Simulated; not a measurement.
This script drives the program's Python interface.

Script `eos_alas.py`:
```python
'''Energy against volume for AlAs, with a fit.'''

import warnings

import dft
import numpy as np
from pymatgen.analysis.eos import EOS

VECTORS = np.array([
    [4.00239405, 0.0, 0.0],
    [-2.00119703, 3.46617492, 0.0],
    [0.0, 0.0, 6.577805],
])
SITES = [
    ('Al', (1 / 3, 2 / 3, 0.000683)),
    ('Al', (2 / 3, 1 / 3, 0.500683)),
    ('As', (1 / 3, 2 / 3, 0.375317)),
    ('As', (2 / 3, 1 / 3, 0.875317)),
]


def on_lattice(cell):
    crystal = dft.Crystal(lattice=dft.Lattice.of(cell))
    for symbol, position in SITES:
        crystal = crystal.atom(symbol, position)
    return crystal


def main() -> None:
    warnings.simplefilter('ignore', dft.DeckWarning)

    # uniform scaling of the cell
    volumes, energies, pressures = [], [], []
    for scale in np.linspace(0.9, 1.1, 9):
        cell = VECTORS * scale ** (1 / 3)
        calc = on_lattice(cell).calculation()
        calc = calc.basis(34 * dft.Ry).functional(dft.Functional.LDA)
        calc = calc.occupations('fixed').kpoints(6, 6, 4)
        calc = calc.stress()
        r = calc.run(threads=1).report
        volumes.append(abs(np.linalg.det(cell)) / len(SITES))
        energies.append(r['free_energy_ev'] / len(SITES))
        pressures.append(np.trace(r['stress_gpa']) / 3)
        print(f'V = {volumes[-1]:8.4f} A^3/atom  F = {energies[-1]:.5f} eV/atom  P = {pressures[-1]:8.3f} GPa')

    for form in ['birch_murnaghan', 'pourier_tarantola', 'murnaghan']:
        fit = EOS(eos_name=form).fit(volumes, energies)
        print(f'{form:18s} V0 {fit.v0:8.4f} A^3/atom  B0 {fit.b0_GPa:7.1f} GPa  B1 {fit.b1:5.2f}')


if __name__ == '__main__':
    main()
```

It is started by `python eos_alas.py`. How long does it take on 1 thread of Arm Neoverse V1, with other jobs on the host, and how much memory does it need?

It took about 39 s, with a peak of 0.47 GiB, for 9 runs of the engine.

```console
$ python eos_alas.py
V =  20.5321 A^3/atom  F = -2643.70012 eV/atom  P =    7.401 GPa
V =  21.1025 A^3/atom  F = -2643.72147 eV/atom  P =    4.661 GPa
V =  21.6728 A^3/atom  F = -2643.73371 eV/atom  P =    2.265 GPa
V =  22.2431 A^3/atom  F = -2643.73796 eV/atom  P =    0.171 GPa
V =  22.8135 A^3/atom  F = -2643.73523 eV/atom  P =   -1.660 GPa
V =  23.3838 A^3/atom  F = -2643.72641 eV/atom  P =   -3.259 GPa
V =  23.9541 A^3/atom  F = -2643.71227 eV/atom  P =   -4.655 GPa
V =  24.5245 A^3/atom  F = -2643.69348 eV/atom  P =   -5.872 GPa
V =  25.0948 A^3/atom  F = -2643.67065 eV/atom  P =   -6.930 GPa
birch_murnaghan    V0  22.2927 A^3/atom  B0    75.5 GPa  B1  4.29
pourier_tarantola  V0  22.2940 A^3/atom  B0    75.7 GPa  B1  4.21
murnaghan          V0  22.2914 A^3/atom  B0    75.3 GPa  B1  4.36
```

A third-order Birch-Murnaghan fit through the 9 points has its minimum at 22.29 Å³ an atom, 2.3 % below the typed cell, with a bulk modulus of 75 GPa and dB/dP = 4.3. From that minimum the energy rises by 37.9 meV an atom on the compressed side and 67.3 meV on the expanded side.

Absolute energies stand on the zero of these potentials, so only differences at equal settings mean something. Shape and fractional positions are held along the curve, so the bulk modulus is an upper value where they are free to relax, by a factor of two or more in layered or hydrogen-bonded cells. Pressure is positive in compression. The structure comes from a database of computed cells and needn't be a stable or known phase.
